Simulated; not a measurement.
# TiCo3 under changes of volume

One of the cells (11.384 Å³/atom); the others are scaled copies at fixed shape and fractional positions:

```
Co Ti
1.0
     3.57100    0.00000    0.00000
     0.00000    3.57100    0.00000
     0.00000    0.00000    3.57100
Co Ti
3 1
Direct
  0.50000 0.50000 0.00000
  0.50000 0.00000 0.50000
  0.00000 0.50000 0.50000
  0.00000 0.00000 0.00000
```

| Item | Value |
| --- | --- |
| Program | unnamed code |
| Functional | r2SCAN |
| Potentials or basis | all-electron LAPW, scalar-relativistic |
| Cutoff | 276 eV (chosen from the basis error) |
| Basis error allowed | 0.002 eV/atom |
| k mesh | 8 × 8 × 8 |
| Occupations | fermi-dirac, width 0.05 eV |
| Spin | collinear spin, ferromagnetic start |
| Starting moments | [2.0, 2.0, 2.0, 1.0] μB |

```csv
volume (Å³/atom),energy over the lowest point (meV/atom),pressure (GPa),moment (μB per cell)
10.701,46.47,18.5,2.87
10.929,24.21,12.8,2.88
11.157,9.58,7.8,2.89
11.384,1.77,3.3,2.89
11.612,0.00,-0.7,2.89
11.840,?,?,?
12.067,11.26,-7.2,2.89
```

What does the run at 11.840 Å³/atom give?

Energy over the lowest point 3.42 meV/atom; pressure -4.2 GPa; moment 2.89 μB per cell.

Worked out: A Birch-Murnaghan fit of order 3 (a polynomial in V^(-2/3)) to the other rows has its minimum at 11.57 Å³/atom with B0 = V·E''(V) = 191 GPa and B' = 5.6. It gives 3.34 meV/atom at 11.840 Å³/atom, against the run's 3.42, and -dE/dV = -4.1 GPa, against -4.2. A straight line through the other rows of the moment, of slope 0.0132 μB per Å³/atom, gives 2.89 μB, against the run's 2.89.

Energies are extrapolated to zero smearing.

Caveats: the starting moments weren't kept.

Run times: 7 timed runs behind this (r2SCAN single point; inputs of 4 atoms) took 51 to 60 s of wall time each (median 54 s), on 4 threads of Intel Xeon Platinum 8375C (Ice Lake). Launch command: `dft run input.yaml --threads 4 --pin off --max-ram 12288MiB --backend cpu --events-out ev --progress --plain --runs-dir out`. The hosts were shared with other jobs. The program was a development build.
